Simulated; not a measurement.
BeB2 under changes of volume

One of the cells (7.129 Å³/atom); the others are scaled copies at fixed shape and fractional positions:

```xyz
3
Lattice="2.9297 0.0000 0.0000 -1.4648 2.5372 0.0000 0.0000 0.0000 2.8773" Properties=species:S:1:pos:R:3 pbc="T T T"
B     1.4648    0.8457    1.4387
B     0.0000    1.6915    1.4387
Be    0.0000    0.0000    0.0000
```

The cell comes from a database or a generator and needn't be the stable form of this composition.

```yaml
Program: an electronic-structure code
Functional: PBE
Potentials_or_basis: built-in PAW
Cutoff: "420 eV (not typed: the program's choice for these potentials)"
k_mesh: 10 × 10 × 9
Occupations: fermi-dirac, width 0.05 eV
Spin: no spin polarisation
```

```csv
volume (Å³/atom),energy over the lowest point (meV/atom),pressure (GPa)
6.701,?,?
6.844,7.19,8.6
6.987,1.64,4.0
7.129,0.00,-0.2
7.272,1.95,-4.1
7.414,7.19,-7.6
7.557,15.47,-10.9
```

Task: What does the run at 6.701 Å³/atom give?

Result: Energy over the lowest point 17.05 meV/atom; pressure 13.6 GPa.

Worked out: A Birch-Murnaghan fit of order 3 (a polynomial in V^(-2/3)) to the other rows has its minimum at 7.12 Å³/atom with B0 = V·E''(V) = 202 GPa and B' = 3.3 at fixed shape and positions, which overstates the stiffness. It gives 17.03 meV/atom at 6.701 Å³/atom, against the run's 17.05, and -dE/dV = 13.6 GPa, against 13.6.

Energies are extrapolated to zero smearing.

Run times: 7 timed runs behind this (PBE single point; inputs of 3 atoms) took 0.47 to 0.95 s of wall time each (median 0.6 s), on 2 threads of Arm Neoverse V2. Launch command: `dft run input.yaml --threads 2 --pin off --max-ram 5120MiB --backend cpu --events-out ev --progress --plain --runs-dir out`. The hosts were shared, so the times are rough. The program was a development build.
